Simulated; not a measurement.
The calculation used an electronic-structure code, DFT PBE, scalar-relativistic, plane waves, PAW. Settings: cutoff 420 eV, Γ-centred meshes spaced at most about 0.3 Å⁻¹, and about 0.25 Å⁻¹ or finer for metals (2π included), Gaussian smearing. No spin polarisation.

These are static total energies at zero pressure.

Two forms of Ga₃Pt₂ were relaxed alike.

A.

Space group P6/mmm (No. 191). a = 4.696 Å, b = 4.696 Å, c = 5.069 Å, α = 90.00°, β = 90.00°, γ = 120.00°
```
atom  site  symmetry       x       y       z
  Ga    1a     6/mmm  0.0000  0.0000  0.0000
  Ga    2d      -6m2  0.3333  0.6667  0.5000
  Pt    2c      -6m2  0.3333  0.6667  0.0000
```

B.

Space group P-3m1 (No. 164). a = 4.300 Å, b = 4.300 Å, c = 5.309 Å, α = 90.00°, β = 90.00°, γ = 120.00°
```csv
atom,site,symmetry,x,y,z
Ga,1a,-3m.,0.0000,0.0000,0.0000
Ga,2d,3m.,0.3333,0.6667,0.6437
Pt,2d,3m.,0.3333,0.6667,0.1651
```

Question: Which would you expect to be lower, and how large is the difference?

Answer: B is lower, by 0.37 eV/atom. A has space group P6/mmm (No. 191), 19.4 Å³/atom and no gap on its mesh; B has space group P-3m1 (No. 164), 17.0 Å³/atom and no gap. Counting all near atoms (those within 1.25 times the shortest distance at each site; a plus sign parts nearer from farther groups; a slash parts the counts of unlike sites), A has Ga 5/6, Pt 8 and B has Ga 11/6+6, Pt 11. The denser one is the lower, and pressure would at first widen the difference. Origin: A, invented; B, reached from a cell as deposited in COD.

These runs have no spin–orbit coupling, which can matter for Pt. Cells relaxed within their symmetry can be saddle points.
